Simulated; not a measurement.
The system is CrBr2.

```
Br Cr
1.0
     3.74467   -1.83106    0.00000
     3.74467    1.83106    0.00000
    -0.72685    0.00000    6.46595
Br Cr
2 1
Cartesian
  2.0956 0.0000 4.9579
  4.6669 0.0000 1.5080
  0.0000 0.0000 0.0000
```

The cell is a database's computed one.

Program: an electronic-structure code. Alike in all runs: task projected density of states; level PBEsol+U; potentials or basis built-in PAW; spin collinear, ferromagnetic start; cell as given; k mesh 8 × 8 × 4; cutoff (eV) 420; smearing fermi-dirac 0.05 eV.

Order these runs on this cell by their band gap on the k mesh, lowest first.
A. U Cr d U = 1 eV
B. U Cr d U = 5 eV
C. U Cr d U = 8 eV
D. U Cr d U = 3 eV
E. U Cr d U = 6 eV

A (0.81 eV), D (1.44 eV), B (1.89 eV), E (2.07 eV), C (2.42 eV).

Caveats: the magnetic or orbital state may not be the lowest; the density of states is complete only up to the lowest level of the last band computed.

A k mesh can miss the band edges.

Timing: 5 timed runs behind this (inputs of 3 atoms) took 19 to 50 s of wall time each (median 33 s), on 2 threads of Intel Xeon Platinum 8488C (Sapphire Rapids). The hosts were shared, so the times are rough. The program was a development build.
